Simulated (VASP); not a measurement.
# CsI (Fm-3m) in VASP: single point with PBE

Aim: the single point of CsI with PBE.

Everything below comes from runs of VASP 6.6.1. Logs are shortened: lines on timing, memory, paths and dates and some standing lists are left out, and cuts for length are marked.

**1. The undisturbed crystal**

It takes space group Fm-3m (No. 225, cubic). The conventional cell has a = 7.810 Å, b = 7.810 Å, c = 7.810 Å, α = 90.00°, β = 90.00°, γ = 90.00°. Cs (site symmetry m-3m) is surrounded by 6 I at 3.91 Å. I (site symmetry m-3m) is surrounded by 6 Cs at 3.91 Å.

The cell comes from a database or a generator and needn't be the stable form of this composition.

**2. Single point, PBE (volume scaled by 1.06)**

Input file INCAR:

```
  PREC = Accurate
  ENCUT = 520
  EDIFF = 1E-7
  ISMEAR = -1
  SIGMA = 0.05
  LREAL = F
  LASPH = T
  NELM = 60
  ALGO = Normal
  ISIF = 2
  LWAVE = F
  LCHARG = T
  GGA = PE
  LELF = T
  LVHAR = T
  NBANDS = 15
```

Input file KPOINTS:

```
regular mesh
0
Gamma
  6 6 6
```

Input file POSCAR:

```
CsI
1.0
    0.0000000000      3.9816709171      3.9816709171
    3.9816709171      0.0000000000      3.9816709171
    3.9816709171      3.9816709171      0.0000000000
Cs I
1 1
Direct
    0.0000000000      0.0000000000      0.0000000000
    0.5000000000      0.5000000000      0.5000000000
```

Potentials or basis: VASP PAW PBE potentials, release 64 (Cs_sv, I).

Command:

```sh
$ cat potpaw_PBE.64/Cs_sv/POTCAR potpaw_PBE.64/I/POTCAR > POTCAR
$ mpirun -np 1 vasp_std > vasp.out
```

OUTCAR:

```text
PREC = Accurate
   ENCUT = 520
   EDIFF = 1E-7
   ISMEAR = -1
   LREAL = F
   LASPH = T
   NELM = 60
   ISIF = 2
   GGA = PE

 ion  position               nearest neighbor table
   1  0.000  0.000  0.000-
   2  0.500  0.500  0.500-

  LATTYP: Found a face centered cubic cell.
 ALAT       =     7.9633418342

  Lattice vectors:

 A1 = (   0.0000000000,   3.9816709171,   3.9816709171)
 A2 = (   3.9816709171,   0.0000000000,   3.9816709171)
 A3 = (   3.9816709171,   3.9816709171,   0.0000000000)

Analysis of symmetry for initial positions (statically):
=====================================================================
 Subroutine PRICEL returns:
 Original cell was already a primitive cell.

 Routine SETGRP: Setting up the symmetry group for a
 face centered cubic supercell.

 Subroutine GETGRP returns: Found 48 space group operations
 (whereof 48 operations were pure point group operations)
 out of a pool of 48 trial point group operations.

The static configuration has the point symmetry O_h .

Analysis of symmetry for dynamics (positions and initial velocities):
=====================================================================
 Subroutine PRICEL returns:
 Original cell was already a primitive cell.

 Routine SETGRP: Setting up the symmetry group for a
 face centered cubic supercell.

 Subroutine GETGRP returns: Found 48 space group operations
 (whereof 48 operations were pure point group operations)
 out of a pool of 48 trial point group operations.

The dynamic configuration has the point symmetry O_h .

 Subroutine INISYM returns: Found 48 space group operations
 (whereof 48 operations are pure point group operations),
 and found     1 'primitive' translations

----------------------------------------------------------------------------------------

                                     Primitive cell

  volume of cell :     126.2485

  direct lattice vectors                    reciprocal lattice vectors
     0.000000000  3.981670917  3.981670917    -0.125575421  0.125575421  0.125575421
     3.981670917  0.000000000  3.981670917     0.125575421 -0.125575421  0.125575421
     3.981670917  3.981670917  0.000000000     0.125575421  0.125575421 -0.125575421

  length of vectors
     5.630933012  5.630933012  5.630933012     0.217503009  0.217503009  0.217503009

  position of ions in fractional coordinates (direct lattice)
     0.000000000  0.000000000  0.000000000
     0.500000000  0.500000000  0.500000000

  ion indices of the primitive-cell ions
   primitive index   ion index
                 1           1
                 2           2

----------------------------------------------------------------------------------------

 KPOINTS: regular mesh

Automatic generation of k-mesh.
 Grid dimensions read from file:
 generate k-points for:    6    6    6

 Generating k-lattice:

  Cartesian coordinates                     Fractional coordinates (reciprocal lattice)
    -0.020929237  0.020929237  0.020929237     0.166666667  0.000000000  0.000000000
     0.020929237 -0.020929237  0.020929237     0.000000000  0.166666667  0.000000000
     0.020929237  0.020929237 -0.020929237     0.000000000  0.000000000  0.166666667

  Length of vectors
     0.036250501  0.036250501  0.036250501

  Shift w.r.t. Gamma in fractional coordinates (k-lattice)
     0.000000000  0.000000000  0.000000000

 Subroutine IBZKPT returns following result:
 ===========================================

 Found     16 irreducible k-points:

 Following reciprocal coordinates:
            Coordinates               Weight
  0.000000  0.000000  0.000000      1.000000
  0.166667  0.000000  0.000000      8.000000
  0.333333  0.000000  0.000000      8.000000
  0.500000  0.000000  0.000000      4.000000
  0.166667  0.166667  0.000000      6.000000
  0.333333  0.166667  0.000000     24.000000
[... 8 lines left out ...]
 -0.333333  0.333333  0.166667     24.000000
 -0.333333  0.500000  0.166667     12.000000
   k-points           NKPTS =     16   k-points in BZ     NKDIM =     16   number of bands    NBANDS=     15
   number of dos      NEDOS =    301   number of ions     NIONS =      2
   total plane-waves  NPLWV =  74088
   dimension x,y,z NGX =    42 NGY =   42 NGZ =   42
   dimension x,y,z NGXF=    84 NGYF=   84 NGZF=   84
   ions per type =               1   1
   NGX,Y,Z   is equivalent  to a cutoff of  12.40, 12.40, 12.40 a.u.
   NGXF,Y,Z  is equivalent  to a cutoff of  24.80, 24.80, 24.80 a.u.
 SYSTEM =  unknown system
   PREC   = accura    normal or accurate (medium, high low for compatibility)
   ISTART =      0    job   : 0-new  1-cont  2-samecut
   ICHARG =      2    charge: 1-file 2-atom 10-const
   ISPIN  =      1    spin polarized calculation?
   LNONCOLLINEAR =      F non collinear calculations
   LSORBIT =      F    spin-orbit coupling
   LASPH  =      T    aspherical Exc in radial PAW
   ENCUT  =  520.0 eV  38.22 Ry    6.18 a.u.  10.47 10.47 10.47*2*pi/ulx,y,z
   NELM   =     60;   NELMIN=  2; NELMDL= -5     # of ELM steps
   EDIFF  = 0.1E-06   stopping-criterion for ELM
   LREAL  =      F    real-space projection
   EDIFFG = 0.1E-05   stopping-criterion for IOM
   NSW    =      0    number of steps for IOM
   IBRION =     -1    ionic relax: 0-MD 1-quasi-New 2-CG
   NFREE  =      0    steps in history (QN), initial steepest desc. (CG)
   ISIF   =      2    stress and relaxation
   ISYM   =      2    0-nonsym 1-usesym 2-fastsym
   POTIM  = 0.5000    time-step for ionic-motion
   TEBEG  =    0.0;   TEEND  =   0.0 temperature during run
   PSTRESS=    0.0 pullay stress
   NELECT =      16.0000    total number of electrons
   NUPDOWN=      -1.0000    fix difference up-down
   EMIN   =  10.00;   EMAX   =-10.00  energy-range for DOS
   EFERMI =   0.00;   METHOD = LEGACY
   ISMEAR =    -1;   SIGMA  =   0.05  broadening in eV -4-tet -1-fermi 0-gaus
   EFERMI_NEDOS =   21; number of points for ismear=-14 and -15
   IALGO  =     38    algorithm
   IMIX   =      4    mixing-type and parameters
     AMIX     =   0.40;   BMIX     =  1.00
     AMIX_MAG =   1.60;   BMIX_MAG =  1.00
  volume/ion in A,a.u.               =      63.12       425.98
  Fermi-wavevector in a.u.,A,eV,Ry     =   0.822317  1.553955  9.200339  0.676206
  Thomas-Fermi vector in A             =   1.933631
   LORBIT       =      0    0 simple, 1 ext, 2 COOP (PROOUT), +10 PAW based schemes
   GGA     = PE    functional components
   LHFCALC =     F    Hartree Fock is set to
   AEXX    =    0.0000 exact exchange contribution
   IVDW    =     0    specifies the selected vdW correction
   LEPSILON=     F    determine dielectric tensor
   LRPA    =     F    only Hartree local field effects (RPA)
 non-spin polarized calculation
  energy-cutoff  :      520.00
  volume of cell :      126.25
 maximum number of plane-waves:      3479
 NGX is ok and might be reduce to    42
   NGX = 21   NGY = 21   NGZ = 21

 number of electron      16.0000003 magnetization

 Free energy of the ion-electron system (eV)
  ---------------------------------------------------
  ext. energy  EPLUGINS =         0.00000000
  ---------------------------------------------------
  free energy    TOTEN  =        -5.50329228 eV

  energy without entropy =       -5.50329228  energy(sigma->0) =       -5.50329228

 E-fermi :   0.1882     XC(G=0):  -6.5063

 val. band max:       -0.9953819321   @ k =   0.0000   0.0000   0.0000
 cond. band min:       2.7831804094   @ k =   0.0000   0.0000   0.0000
 fundamental gap:      3.7785623415
 Fermi energy:         0.1881632115

 k-point     1 :       0.0000    0.0000    0.0000
  band No.  band energies     occupation
      1     -21.0766      2.00000
      2     -11.1379      2.00000
      3      -7.8657      2.00000
      4      -7.8657      2.00000
      5      -7.8657      2.00000
      6      -0.9954      2.00000
      7      -0.9954      2.00000
      8      -0.9954      2.00000
      9       2.7832      0.00000
     10       4.6647      0.00000
     11       4.6647      0.00000
     12       4.6647      0.00000
     13       5.1803      0.00000
     14       5.1803      0.00000
     15       7.7531      0.00000

 k-point     2 :       0.1667    0.0000    0.0000
  band No.  band energies     occupation
      1     -21.0753      2.00000
      2     -11.1449      2.00000
      3      -7.8666      2.00000
      4      -7.8666      2.00000
      5      -7.8586      2.00000
      6      -1.2031      2.00000
      7      -1.0704      2.00000
      8      -1.0704      2.00000
      9       3.2735      0.00000
     10       4.6318      0.00000
     11       4.9050      0.00000
     12       4.9050      0.00000
     13       5.5137      0.00000
     14       5.5137      0.00000
     15       8.4197      0.00000

 k-point     3 :       0.3333    0.0000    0.0000
  band No.  band energies     occupation
      1     -21.0727      2.00000
      2     -11.1587      2.00000
      3      -7.8685      2.00000
      4      -7.8685      2.00000
      5      -7.8446      2.00000
      6      -1.5414      2.00000
      7      -1.2104      2.00000
      8      -1.2104      2.00000
      9       4.2718      0.00000
     10       4.8449      0.00000
     11       5.5716      0.00000
     12       5.5716      0.00000
     13       6.3664      0.00000
     14       6.3664      0.00000
     15       7.9559      0.00000
[... 199 lines left out ...]
 k-point    15 :      -0.3333    0.3333    0.1667
  band No.  band energies     occupation
      1     -21.0702      2.00000
      2     -11.1368      2.00000
      3      -7.9317      2.00000
      4      -7.9268      2.00000
      5      -7.8544      2.00000
      6      -1.4446      2.00000
      7      -1.2297      2.00000
      8      -1.2277      2.00000
      9       4.6975      0.00000
     10       4.8063      0.00000
     11       5.7524      0.00000
     12       5.7816      0.00000
     13       6.7406      0.00000
     14       7.3619      0.00000
     15       7.4925      0.00000

 k-point    16 :      -0.3333    0.5000    0.1667
  band No.  band energies     occupation
      1     -21.0698      2.00000
      2     -11.1231      2.00000
      3      -7.9702      2.00000
      4      -7.9335      2.00000
      5      -7.8694      2.00000
      6      -1.2988      2.00000
      7      -1.2539      2.00000
      8      -1.1593      2.00000
      9       4.0757      0.00000
     10       5.2341      0.00000
     11       5.4067      0.00000
     12       5.8567      0.00000
     13       6.5927      0.00000
     14       7.1376      0.00000
     15       7.8751      0.00000

------------------------ aborting loop because EDIFF is reached ----------------------------------------

  FORCE on cell =-STRESS in cart. coord.  units (eV):
  Direction    XX          YY          ZZ          XY          YZ          ZX
  --------------------------------------------------------------------------------------
  -------------------------------------------------------------------------------------
  Total       -0.2293434     -0.2293434     -0.2293434     -0.0000000      0.0000000     -0.0000000
  in kB       -2.9105206     -2.9105206     -2.9105206     -0.0000000      0.0000000     -0.0000000
  external PRESSURE =      -2.9105206 kB  Pullay stress =       0.0000000 kB

 VOLUME and BASIS-vectors are now :
 -----------------------------------------------------------------------------
  energy-cutoff  :      520.00
  volume of cell :      126.25
      direct lattice vectors                 reciprocal lattice vectors
     0.000000000  3.981670917  3.981670917    -0.125575421  0.125575421  0.125575421
     3.981670917  0.000000000  3.981670917     0.125575421 -0.125575421  0.125575421
     3.981670917  3.981670917  0.000000000     0.125575421  0.125575421 -0.125575421

 POSITION                                       TOTAL-FORCE (eV/Angst)
 -----------------------------------------------------------------------------------
      0.00000      0.00000      0.00000         0.000000     -0.000000      0.000000
      3.98167      3.98167      3.98167        -0.000000      0.000000     -0.000000
 -----------------------------------------------------------------------------------
    total drift:                               -0.000000     -0.000000     -0.000000

  FREE ENERGIE OF THE ION-ELECTRON SYSTEM (eV)
  ---------------------------------------------------
  free  energy   TOTEN  =        -5.5032922779 eV

  energy  without entropy=       -5.5032922779  energy(sigma->0) =       -5.50329228
```

Wall time 70 s (1 thread of AMD EPYC 7R43 (Zen 3), shared host); peak memory 0.23 GiB.

Results:

```yaml
Free_energy: -5.5033 eV
Pressure: -0.3 GPa
Band_gap_on_the_k_mesh: 3.78 eV, direct
```

Levels at points of the mesh, in eV from the valence-band top:
| k point | band 6 | band 7 | band 8 | band 9 | band 10 | band 11 |
| --- | --- | --- | --- | --- | --- | --- |
| (0.00, 0.00, 0.00) | 0.00 | 0.00 | 0.00 | 3.78 | 5.66 | 5.66 |
| (0.50, 0.00, 0.00) | -0.69 | -0.28 | -0.28 | 5.75 | 6.19 | 7.21 |
| (0.50, 0.50, 0.00) | -0.29 | -0.10 | -0.10 | 4.54 | 5.69 | 6.89 |

Caveat: spin-orbit coupling is left out, which moves the levels of the heavy elements.
